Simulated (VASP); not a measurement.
# SnS2 (Berndtite-2T) (P-3m1) in VASP: settings compared, part 2 of 2

VASP 6.6.1. The steps go on from the part before.

## 3. Single point, PBEsol

File INCAR:

```
SYSTEM = SnS2
PREC = Accurate ; ENCUT = 520
EDIFF = 1E-7 ; ISMEAR = 0
SIGMA = 0.1 ; LREAL = .FALSE.
LASPH = .TRUE. ; NELM = 80
ALGO = Fast ; ISIF = 2
LWAVE = .FALSE. ; LCHARG = .TRUE.
GGA = PS ; LELF = .TRUE.
LVHAR = .TRUE.
```

File KPOINTS:

```
regular mesh
0
G
  8 8 5
  0 0 0
```

File POSCAR:

```
SnS2
3.639
    1.000000000000      0.000000000000      0.000000000000
   -0.500000000000      0.866025403792      0.000000000000
    0.000000000000      0.000000000000      1.612530915087
Sn S
1 2
Direct
    0.0000000000      0.0000000000      0.0000000000
    0.6666666667      0.3333333333      0.7500000000
    0.3333333333      0.6666666667      0.2500000000
```

Potentials or basis: VASP PAW PBE potentials, release 64 (Sn_d, S).

Command:

```console
$ cat potpaw_PBE.64/Sn_d/POTCAR potpaw_PBE.64/S/POTCAR > POTCAR
$ mpirun -np 1 vasp_std > vasp.out
```

OUTCAR:

```text
SYSTEM = SnS2
   PREC = Accurate
   ENCUT = 520
   EDIFF = 1E-7
   ISMEAR = 0
   LREAL = .FALSE.
   LASPH = .TRUE.
   NELM = 80
   ISIF = 2
   GGA = PS

 ion  position               nearest neighbor table
   1  0.000  0.000  0.000-   2 2.56   3 2.56   2 2.56   3 2.56   2 2.56   3 2.56
   2  0.667  0.333  0.750-   1 2.56   1 2.56   1 2.56
   3  0.333  0.667  0.250-   1 2.56   1 2.56   1 2.56

  LATTYP: Found a hexagonal cell.
 ALAT       =     3.6390000000
 C/A-ratio  =     1.6125309151

  Lattice vectors:

 A1 = (   3.6390000000,   0.0000000000,   0.0000000000)
 A2 = (  -1.8195000000,   3.1514664444,   0.0000000000)
 A3 = (   0.0000000000,   0.0000000000,   5.8680000000)

Analysis of symmetry for initial positions (statically):
=====================================================================
 Subroutine PRICEL returns:
 Original cell was already a primitive cell.

 Routine SETGRP: Setting up the symmetry group for a
 hexagonal supercell.

 Subroutine GETGRP returns: Found 12 space group operations
 (whereof 12 operations were pure point group operations)
 out of a pool of 24 trial point group operations.

The static configuration has the point symmetry D_3d.

Analysis of symmetry for dynamics (positions and initial velocities):
=====================================================================
 Subroutine PRICEL returns:
 Original cell was already a primitive cell.

 Routine SETGRP: Setting up the symmetry group for a
 hexagonal supercell.

 Subroutine GETGRP returns: Found 12 space group operations
 (whereof 12 operations were pure point group operations)
 out of a pool of 24 trial point group operations.

The dynamic configuration has the point symmetry D_3d.

 Subroutine INISYM returns: Found 12 space group operations
 (whereof 12 operations are pure point group operations),
 and found     1 'primitive' translations

[... 133 lines left out ...]
  Fermi-wavevector in a.u.,A,eV,Ry     =   1.192352  2.253218 19.343434  1.421702
  Thomas-Fermi vector in A             =   2.328392
   LORBIT       =      0    0 simple, 1 ext, 2 COOP (PROOUT), +10 PAW based schemes
   GGA     = PS    functional components
   LHFCALC =     F    Hartree Fock is set to
   AEXX    =    0.0000 exact exchange contribution
   IVDW    =     0    specifies the selected vdW correction
   LEPSILON=     F    determine dielectric tensor
   LRPA    =     F    only Hartree local field effects (RPA)
 non-spin polarized calculation
 RMM-DIIS sequential band-by-band and
 Gauss-broadening in eV      SIGMA  =   0.10
  energy-cutoff  :      520.00
  volume of cell :       67.30
 maximum number of plane-waves:      1840
 NGX is ok and might be reduce to    28
   NGX = 13   NGY = 13   NGZ = 21

 number of electron      26.0000007 magnetization

 Free energy of the ion-electron system (eV)
  ---------------------------------------------------
  ext. energy  EPLUGINS =         0.00000000
  ---------------------------------------------------
  free energy    TOTEN  =       -14.26552156 eV

  energy without entropy =      -14.26552156  energy(sigma->0) =      -14.26552156

 E-fermi :   5.2351     XC(G=0):  -9.8597

 val. band max:        4.7291829985   @ k =   0.0000   0.0000   0.0000
 cond. band min:       6.1147596889   @ k =   0.5000   0.0000   0.4000
 fundamental gap:      1.3855766904
 Fermi energy:         5.2350966567

 k-point     1 :       0.0000    0.0000    0.0000
  band No.  band energies     occupation
      1     -16.1277      2.00000
      2     -16.1277      2.00000
      3     -16.0828      2.00000
      4     -16.0530      2.00000
      5     -16.0530      2.00000
      6      -9.1658      2.00000
[... 777 lines left out ...]
      4     -16.0396      2.00000
      5     -16.0257      2.00000
      6      -6.7588      2.00000
[... 9 lines left out ...]
     16      10.2959      0.00000
     17      11.6892      0.00000

------------------------ aborting loop because EDIFF is reached ----------------------------------------

  FORCE on cell =-STRESS in cart. coord.  units (eV):
  Direction    XX          YY          ZZ          XY          YZ          ZX
  --------------------------------------------------------------------------------------
  -------------------------------------------------------------------------------------
  Total        0.4343036      0.4343036      0.5075145      0.0000000      0.0000000     -0.0000000
  in kB       10.3399682     10.3399682     12.0829844      0.0000000      0.0000000     -0.0000000
  external PRESSURE =      10.9209736 kB  Pullay stress =       0.0000000 kB

 VOLUME and BASIS-vectors are now :
 -----------------------------------------------------------------------------
  energy-cutoff  :      520.00
  volume of cell :       67.30
      direct lattice vectors                 reciprocal lattice vectors
     3.639000000  0.000000000  0.000000000     0.274800769  0.158656298  0.000000000
    -1.819500000  3.151466444  0.000000000     0.000000000  0.317312596  0.000000000
     0.000000000  0.000000000  5.868000000     0.000000000  0.000000000  0.170415815

 POSITION                                       TOTAL-FORCE (eV/Angst)
 -----------------------------------------------------------------------------------
      0.00000      0.00000      0.00000        -0.000000      0.000000      0.000000
      1.81950      1.05049      4.40100        -0.000000      0.000000     -0.098396
     -0.00000      2.10098      1.46700         0.000000     -0.000000      0.098396
 -----------------------------------------------------------------------------------
    total drift:                               -0.000000     -0.000000     -0.000000

  FREE ENERGIE OF THE ION-ELECTRON SYSTEM (eV)
  ---------------------------------------------------
  free  energy   TOTEN  =       -14.2655215611 eV

  energy  without entropy=      -14.2655215611  energy(sigma->0) =      -14.26552156
```

OSZICAR:

```text
N       E                     dE             d eps       ncg     rms          rms(c)
DAV:   1     0.200761957923E+03    0.20076E+03   -0.12698E+04  1368   0.183E+03
DAV:   2     0.766174867879E+01   -0.19310E+03   -0.18973E+03  1480   0.408E+02
DAV:   3    -0.139705107506E+02   -0.21632E+02   -0.20789E+02  1690   0.124E+02
DAV:   4    -0.147055292772E+02   -0.73502E+00   -0.73389E+00  1727   0.239E+01
DAV:   5    -0.147238389662E+02   -0.18310E-01   -0.18308E-01  2088   0.379E+00    0.874E+00
RMM:   6    -0.142987133196E+02    0.42513E+00   -0.66931E-01  1696   0.679E+00    0.572E+00
RMM:   7    -0.142764055071E+02    0.22308E-01   -0.49211E-01  1678   0.377E+00    0.182E+00
RMM:   8    -0.142651334041E+02    0.11272E-01   -0.63071E-02  1764   0.277E+00    0.210E-01
RMM:   9    -0.142653765151E+02   -0.24311E-03   -0.10631E-02  2050   0.980E-01    0.120E-01
RMM:  10    -0.142655292093E+02   -0.15269E-03   -0.25657E-03  2056   0.456E-01    0.997E-02
RMM:  11    -0.142655226995E+02    0.65097E-05   -0.59347E-04  1908   0.200E-01    0.265E-02
RMM:  12    -0.142655201132E+02    0.25864E-05   -0.10543E-04  1951   0.119E-01    0.182E-02
RMM:  13    -0.142655219373E+02   -0.18242E-05   -0.47931E-05  2004   0.566E-02    0.140E-02
RMM:  14    -0.142655214047E+02    0.53266E-06   -0.78795E-06  2025   0.265E-02    0.238E-03
RMM:  15    -0.142655214912E+02   -0.86548E-07   -0.28884E-06  2145   0.133E-02    0.149E-03
RMM:  16    -0.142655215611E+02   -0.69857E-07   -0.27338E-07  1293   0.483E-03
   1 F= -.14265522E+02 E0= -.14265522E+02  d E =-.446168E-14
```

It took 46 s on 1 thread of Intel Xeon Platinum 8559C (Emerald Rapids), shared host; peak memory 0.2 GiB.

Results:

```yaml
Free_energy: -14.2655 eV
Pressure: 1.1 GPa
Largest_force: 0.098 eV/Å
Band_gap_on_the_k_mesh: 1.39 eV, indirect (least direct gap 1.87 eV)
```

Forces on the atoms (eV/Å):
```
Sn   0.000  0.000  0.000
S    0.000  0.000 -0.098
S    0.000  0.000  0.098
```

Levels at points of the mesh, in eV from the valence-band top:
```csv
k point,band 9,band 10,band 11,band 12,band 13,band 14,band 15,band 16,band 17
"(0.00, 0.00, 0.00)",-0.65,-0.65,-0.37,-0.37,0.00,1.90,3.53,5.37,5.37
"(0.50, 0.00, 0.00)",-4.47,-2.81,-2.60,-1.08,-0.29,1.66,4.37,5.81,6.07
```

Caveat: the PAW data sets were made with another functional, which shifts forces and pressure a little; spin-orbit coupling is left out, which moves the levels of the heavy elements; an odd mesh through Γ misses points on the zone boundary, where band edges often lie; this functional lacks dispersion, which binds the layers, so the pressure and a relaxed spacing across them are unreliable.

## 4. Single point, PBEsol

File run.py:

```python
from ase import Atoms
from ase.calculators.vasp import Vasp
from ase.dft.bandgap import bandgap

atoms = Atoms(
    ['Sn', 'S', 'S'],
    cell=[[3.639, 0.0, 0.0], [-1.8195, 3.1514664444, 0.0], [0.0, 0.0, 5.868]],
    scaled_positions=[[0.0, 0.0, 0.0], [0.6666666667, 0.3333333333, 0.75], [0.3333333333, 0.6666666667, 0.25]],
    pbc=True,
)
calc = Vasp(
    directory='calc',
    xc='pbesol',
    pp='PBE',
    setups='materialsproject',
    prec='Accurate',
    encut=520,
    ediff=1e-06,
    ismear=0,
    sigma=0.1,
    lreal=False,
    lasph=True,
    nelm=100,
    algo='Normal',
    isif=2,
    lwave=False,
    lcharg=False,
    kpts=[8, 8, 5],
    gamma=True,
    nbands=20,
)
atoms.calc = calc

print('energy (eV):', atoms.get_potential_energy())
print('free energy (eV):', atoms.get_potential_energy(force_consistent=True))
print('forces (eV/A):')
print(atoms.get_forces())
print('stress (eV/A^3, Voigt):', atoms.get_stress())
print('Fermi level (eV):', calc.get_fermi_level())
gap, top, bottom = bandgap(calc)
print('band gap (eV):', gap, 'from (spin, k, band)', top, 'to', bottom)
```

Command:

```console
$ python run.py
```

Run time: 42 s. Hardware: 1 thread of Intel Xeon Platinum 8559C (Emerald Rapids), shared host; peak memory 0.19 GiB.

Results (log left out):

```
Free energy            : -14.2655 eV
Pressure               : 1.1 GPa
Largest force          : 0.098 eV/Å
Band gap on the k mesh : 1.39 eV, indirect (least direct gap 1.87 eV)
```

Forces in eV/Å, atoms in the order of the input:
```
Sn   0.000  0.000  0.000
S    0.000  0.000 -0.098
S    0.000  0.000  0.098
```

Stress tensor (GPa, compression positive):
```
1.03 0.00 0.00
0.00 1.03 0.00
0.00 0.00 1.21
```

Levels at points of the mesh, in eV from the valence-band top:
```tsv
k point	band 9	band 10	band 11	band 12	band 13	band 14	band 15	band 16	band 17	band 18
(0.00, 0.00, 0.00)	-0.65	-0.65	-0.37	-0.37	0.00	1.90	3.53	5.37	5.37	8.86
(0.50, 0.00, 0.00)	-4.47	-2.81	-2.60	-1.08	-0.29	1.66	4.37	5.81	6.07	7.58
```

Caveat: the PAW data sets were made with another functional, which shifts forces and pressure a little; spin-orbit coupling is left out, which moves the levels of the heavy elements; an odd mesh through Γ misses points on the zone boundary, where band edges often lie; this functional lacks dispersion, which binds the layers, so the pressure and a relaxed spacing across them are unreliable.

## 5. Single point, PBE

File INCAR:

```
ALGO = Normal
EDIFF = 1E-6
ENCUT = 450
GGA = PE
ISIF = 2
ISMEAR = 0
LASPH = T
LCHARG = T
LELF = T
LREAL = F
LVHAR = T
LWAVE = F
NBANDS = 20
NELM = 80
PREC = Accurate
SIGMA = 0.02
```

File KPOINTS:

```
k-points
0
Gamma
  4 4 2
```

File POSCAR:

```
SnS2
1.0
    3.6390000000      0.0000000000      0.0000000000
   -1.8195000000      3.1514664444      0.0000000000
    0.0000000000      0.0000000000      5.8680000000
Sn S
1 2
Direct
    0.0000000000      0.0000000000      0.0000000000
    0.6666666667      0.3333333333      0.7500000000
    0.3333333333      0.6666666667      0.2500000000
```

Potentials or basis: VASP PAW PBE potentials, release 64 (Sn_d_GW, S_GW).

Command:

```console
$ cat potpaw_PBE.64/Sn_d_GW/POTCAR potpaw_PBE.64/S_GW/POTCAR > POTCAR
$ mpirun -np 1 vasp_std > vasp.out
```

OUTCAR:

```text
EDIFF = 1E-6
   ENCUT = 450
   GGA = PE
   ISIF = 2
   ISMEAR = 0
   LASPH = T
   LREAL = F
   NELM = 80
   PREC = Accurate

 ion  position               nearest neighbor table
   1  0.000  0.000  0.000-   2 2.56   3 2.56   2 2.56   3 2.56   2 2.56   3 2.56
   2  0.667  0.333  0.750-   1 2.56   1 2.56   1 2.56
   3  0.333  0.667  0.250-   1 2.56   1 2.56   1 2.56

  LATTYP: Found a hexagonal cell.
 ALAT       =     3.6390000000
 C/A-ratio  =     1.6125309151

  Lattice vectors:

 A1 = (   3.6390000000,   0.0000000000,   0.0000000000)
 A2 = (  -1.8195000000,   3.1514664444,   0.0000000000)
 A3 = (   0.0000000000,   0.0000000000,   5.8680000000)

Analysis of symmetry for initial positions (statically):
=====================================================================
 Subroutine PRICEL returns:
 Original cell was already a primitive cell.

 Routine SETGRP: Setting up the symmetry group for a
 hexagonal supercell.

 Subroutine GETGRP returns: Found 12 space group operations
 (whereof 12 operations were pure point group operations)
 out of a pool of 24 trial point group operations.

The static configuration has the point symmetry D_3d.

Analysis of symmetry for dynamics (positions and initial velocities):
=====================================================================
 Subroutine PRICEL returns:
 Original cell was already a primitive cell.

 Routine SETGRP: Setting up the symmetry group for a
 hexagonal supercell.

 Subroutine GETGRP returns: Found 12 space group operations
 (whereof 12 operations were pure point group operations)
 out of a pool of 24 trial point group operations.

The dynamic configuration has the point symmetry D_3d.

 Subroutine INISYM returns: Found 12 space group operations
[... 96 lines left out ...]
   EFERMI =   0.00;   METHOD = LEGACY
   ISMEAR =     0;   SIGMA  =   0.02  broadening in eV -4-tet -1-fermi 0-gaus
   EFERMI_NEDOS =   21; number of points for ismear=-14 and -15
   IALGO  =     38    algorithm
   IMIX   =      4    mixing-type and parameters
     AMIX     =   0.40;   BMIX     =  1.00
     AMIX_MAG =   1.60;   BMIX_MAG =  1.00
  volume/ion in A,a.u.               =      22.43       151.38
  Fermi-wavevector in a.u.,A,eV,Ry     =   1.192352  2.253218 19.343434  1.421702
  Thomas-Fermi vector in A             =   2.328392
   LORBIT       =      0    0 simple, 1 ext, 2 COOP (PROOUT), +10 PAW based schemes
   GGA     = PE    functional components
   LHFCALC =     F    Hartree Fock is set to
   AEXX    =    0.0000 exact exchange contribution
   IVDW    =     0    specifies the selected vdW correction
   LEPSILON=     F    determine dielectric tensor
   LRPA    =     F    only Hartree local field effects (RPA)
 non-spin polarized calculation
 Gauss-broadening in eV      SIGMA  =   0.02
  energy-cutoff  :      450.00
  volume of cell :       67.30
 maximum number of plane-waves:      1466
 NGX is ok and might be reduce to    28
   NGX = 13   NGY = 13   NGZ = 21

 number of electron      25.9999999 magnetization

 Free energy of the ion-electron system (eV)
  ---------------------------------------------------
  ext. energy  EPLUGINS =         0.00000000
  ---------------------------------------------------
  free energy    TOTEN  =       -13.06363719 eV

  energy without entropy =      -13.06363719  energy(sigma->0) =      -13.06363719

 E-fermi :   3.9922     XC(G=0):  -9.7039

 val. band max:        3.8817356037   @ k =   0.0000   0.0000   0.0000
 cond. band min:       5.3785281921   @ k =   0.5000   0.0000   0.5000
 fundamental gap:      1.4967925884
 Fermi energy:         3.9922463311

 k-point     1 :       0.0000    0.0000    0.0000
  band No.  band energies     occupation
      1     -17.1156      2.00000
      2     -17.1156      2.00000
      3     -17.0758      2.00000
      4     -17.0459      2.00000
      5     -17.0459      2.00000
      6     -10.0040      2.00000
[... 173 lines left out ...]
     19      12.7432      0.00000
     20      13.1093      0.00000

------------------------ aborting loop because EDIFF is reached ----------------------------------------

  FORCE on cell =-STRESS in cart. coord.  units (eV):
  Direction    XX          YY          ZZ          XY          YZ          ZX
  --------------------------------------------------------------------------------------
  -------------------------------------------------------------------------------------
  Total        2.0978972      2.0978972      1.4561639     -0.0000000      0.0000000      0.0000000
  in kB       49.9470598     49.9470598     34.6685754     -0.0000000      0.0000000      0.0000000
  external PRESSURE =      44.8542316 kB  Pullay stress =       0.0000000 kB

 VOLUME and BASIS-vectors are now :
 -----------------------------------------------------------------------------
  energy-cutoff  :      450.00
  volume of cell :       67.30
      direct lattice vectors                 reciprocal lattice vectors
     3.639000000  0.000000000  0.000000000     0.274800769  0.158656298  0.000000000
    -1.819500000  3.151466444  0.000000000     0.000000000  0.317312596  0.000000000
     0.000000000  0.000000000  5.868000000     0.000000000  0.000000000  0.170415815

 POSITION                                       TOTAL-FORCE (eV/Angst)
 -----------------------------------------------------------------------------------
      0.00000      0.00000      0.00000        -0.000000      0.000000      0.000000
      1.81950      1.05049      4.40100         0.000000      0.000000     -0.218174
     -0.00000      2.10098      1.46700        -0.000000      0.000000      0.218174
 -----------------------------------------------------------------------------------
    total drift:                               -0.000000     -0.000000     -0.000000

  FREE ENERGIE OF THE ION-ELECTRON SYSTEM (eV)
  ---------------------------------------------------
  free  energy   TOTEN  =       -13.0636371856 eV

  energy  without entropy=      -13.0636371856  energy(sigma->0) =      -13.06363719
```

Wall time 25 s (1 thread of Intel Xeon Platinum 8488C (Sapphire Rapids), shared host); peak memory 0.18 GiB.

What came out:

```
Free energy            : -13.0636 eV
Pressure               : 4.5 GPa
Largest force          : 0.218 eV/Å
Band gap on the k mesh : 1.50 eV, indirect (least direct gap 1.96 eV)
```

Forces on the atoms (eV/Å):
```
Sn   0.000  0.000  0.000
S    0.000  0.000 -0.218
S    0.000  0.000  0.218
```

Levels at points of the mesh, in eV from the valence-band top:
| k point | band 11 | band 12 | band 13 | band 14 | band 15 | band 16 |
| --- | --- | --- | --- | --- | --- | --- |
| (0.00, 0.00, 0.00) | -0.38 | -0.38 | 0.00 | 1.96 | 3.64 | 5.42 |
| (0.50, 0.00, 0.00) | -2.58 | -1.05 | -0.30 | 1.71 | 4.46 | 5.92 |
| (0.00, 0.00, 0.50) | -0.75 | -0.24 | -0.24 | 3.12 | 3.72 | 5.16 |
| (0.50, 0.00, 0.50) | -1.83 | -0.75 | -0.66 | 1.50 | 4.68 | 5.52 |

Caveat: the k mesh is coarse (spacing up to 0.54 Å⁻¹), so the values aren't converged; spin-orbit coupling is left out, which moves the levels of the heavy elements; this functional lacks dispersion, which binds the layers, so the pressure and a relaxed spacing across them are unreliable.

## 6. The reference run

An earlier run on the cell as given: functional PBEsol; potentials or basis VASP PAW PBE potentials, release 64 (Sn_d, S); cutoff 520 eV; k mesh 8 × 8 × 5; occupations fermi-dirac, width 0.05 eV; no spin polarisation.

- Pressure: 1.1 GPa
- Largest force: 0.099 eV/Å
- Band gap on the k mesh: 1.39 eV, indirect (least direct gap 1.87 eV)

## 7. Summary

```tsv
level	potentials or basis	k mesh	cutoff (eV)	smearing	ladder	mesh quality	gap on the mesh (eV)	pressure (GPa)	largest force (eV/Å)
PBE	VASP PAW PBE potentials, release 64 (Sn_d, S)	8 × 8 × 5	520	gaussian 0.05 eV	-	not flagged	1.48	4.2	0.24
PBEsol	VASP PAW PBE potentials, release 64 (Sn_d, S)	8 × 8 × 5	520	gaussian 0.1 eV	-	not flagged	1.39	1.1	0.10
PBE	VASP PAW PBE potentials, release 64 (Sn_d_GW, S_GW)	4 × 4 × 2	450	gaussian 0.02 eV	-	coarse	1.50	4.5	0.22
PBEsol	VASP PAW PBE potentials, release 64 (Sn_d, S)	8 × 8 × 5	520	fermi-dirac 0.05 eV	free	not flagged	1.39	1.1	0.10
```

Alike in all rows: task single point; no spin polarisation; cell as given.

Caveats: some runs use coarse meshes; spin-orbit coupling is left out, which moves the levels of the heavy elements; this functional lacks dispersion, which binds the layers, so the pressure and a relaxed spacing across them are unreliable; an odd mesh through Γ misses points on the zone boundary, where band edges often lie (some runs); the PAW data sets were made with another functional, which shifts forces and pressure a little (some runs).

Total energies depend on the potentials used, so only differences within one code and one set of settings carry meaning.
